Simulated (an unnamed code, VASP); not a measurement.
CsI: VASP beside the unnamed code

```
CELL_PARAMETERS angstrom
4.56670 0.00000 0.00000
0.00000 4.56670 0.00000
0.00000 0.00000 4.56670
ATOMIC_POSITIONS crystal
Cs 0.93431 0.93431 0.00000
I 0.50000 0.50000 0.50000
```

Alike in both runs: task single point; functional PBEsol; k mesh 6 × 6 × 6; occupations gaussian, width 0.05 eV; no spin polarisation.

|  | VASP | unnamed code |
| --- | --- | --- |
| version | VASP 6.6.1 | unnamed code |
| potentials or method | VASP PAW PBE potentials, release 64 (Cs_sv, I) | scalar-relativistic, plane waves, PAW |
| plane-wave cutoff (eV) | 520 | 420 |
| valence electrons in the cell | 16 | 26 |

```csv
,VASP,unnamed code,unnamed code less VASP
gap on the k mesh at the Fermi level (eV),3.77,3.78,+0.012
least direct gap on the mesh (eV),3.82,3.83,+0.010
pressure (GPa),0.2,0.2,-0.01
largest component of the traceless stress (GPa),0.61,0.60,-0.011
rms of the force components (eV/Å),0.210,0.206,-0.0045
```

Atom by atom the forces differ by 0.005 eV/Å (rms over components). The functional is the same, so the differences come from potentials, cutoffs and numerics. The two sets of potentials don't hold the same shells in valence.

Caveats: the PAW data sets were made with another functional, which shifts forces and pressure a little (VASP); spin-orbit coupling is left out, which moves the levels of the heavy elements. A k mesh can miss the band edges.
